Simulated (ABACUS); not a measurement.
NbB2: single point with PBEsol

Crystal: NbB2.

```xyz
3
Lattice="3.0860 0.0000 0.0000 -1.5430 2.6726 0.0000 0.0000 0.0000 3.3060" Properties=species:S:1:pos:R:3 pbc="T T T"
Nb    0.0000    0.0000    0.0000
B     1.5430    0.8909    1.6530
B     0.0000    1.7817    1.6530
```

```
Program                                       : ABACUS 3.10.1
Task                                          : single point
Functional                                    : PBEsol
Potentials or basis                           : PseudoDojo NC SR 0.4.1 PBEsol standard
Cutoff                                        : 1116 eV
Density cutoff                                : 4463 eV
Basis                                         : plane waves
k mesh                                        : 10 × 10 × 8
Occupations                                   : fermi-dirac, width 0.05 eV
Spin                                          : no spin polarisation
Radial cutoff of the potentials (pseudo_rcut) : 7 bohr
SCF threshold on the density                  : 1e-08
Max SCF steps                                 : 100
Eigensolver                                   : dav
Mixing                                        : broyden
Mixing share                                  : 0.7
Symmetry key                                  : 1
Bands                                         : 14
```

- Pressure: 1.0 GPa
- Band gap on the k mesh: none (metal or under the smearing width)

Stress tensor (GPa, compression positive):
```
 1.78  0.00  0.00
 0.00  1.78  0.00
 0.00  0.00 -0.59
```

Levels at points of the mesh, in eV from the Fermi level:
```
           k point  band 7  band 8  band 9  band 10  band 11  band 12
(0.00, 0.00, 0.00)   -4.32   -4.32   -3.14     1.30     1.30     3.21
(0.50, 0.50, 0.00)   -5.26   -4.51   -4.23     0.36     1.79     2.67
(0.00, 0.00, 0.50)   -1.93   -1.93   -1.75    -1.75    -1.16    -1.16
(0.50, 0.50, 0.50)   -6.28   -5.85   -3.37     2.19     3.05     3.67
```

Run time: 14 s on 4 MPI ranks on AMD EPYC 7R43 64-Core Processor (Zen 3) (shared host), peak memory 0.24 GiB a rank.

Caveat: there are fewer bands than atomic start orbitals, so a level may be missed at k points of high symmetry.
